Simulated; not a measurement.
PtS:

```
Pt S
1.0
     3.49446    0.00000    0.00000
     0.00000    3.49446    0.00000
     0.00000    0.00000    6.11629
Pt S
2 2
Direct
  0.00000 0.50000 0.00000
  0.50000 0.00000 0.50000
  0.00000 0.00000 0.25000
  0.00000 0.00000 0.75000
```

The cell comes from a database or a generator and needn't be the stable form of this composition.

Program: an electronic-structure code. Alike in all runs: potentials or basis all-electron LAPW, scalar-relativistic; no spin polarisation; cell as given; k mesh 8 × 8 × 5; smearing fermi-dirac 0.05 eV.

**Question.** Order these runs on this cell by their band gap on the k mesh, lowest first.
A. level PBEsol+U; U Pt d U = 8 eV; cutoff (eV) 281; basis error allowed 0.002 eV/atom
B. level PBEsol+U; U Pt d U = 4 eV; cutoff (eV) 281; basis error allowed 0.002 eV/atom
C. level PBEsol; cutoff (eV) 306; basis error allowed 0.001 eV/atom
D. level PBEsol+U; U Pt d U = 2 eV; cutoff (eV) 281; basis error allowed 0.002 eV/atom

**Answer.** C (0.45 eV), D (0.89 eV), B (1.24 eV), A (1.51 eV).

Caveats: spin-orbit coupling is left out, which moves the levels of the heavy elements; an odd mesh through Γ misses points on the zone boundary, where band edges often lie; U is the effective U less J, on atomic orbitals that reach past the spheres (some runs).

Not every run made on this cell is shown here.

Timing: 4 timed runs behind this (inputs of 4 atoms) took 54 to 74 s of wall time each, on 2 threads of Intel Xeon at 2.5 GHz (Skylake/Cascade Lake). Among them: PBEsol single point, 54 s. Launch command: `dft run input.yaml --threads 2 --pin off --max-ram 8192MiB --backend cpu --events-out ev --progress --plain --runs-dir out`. The hosts were shared with other jobs. The program was a development build.
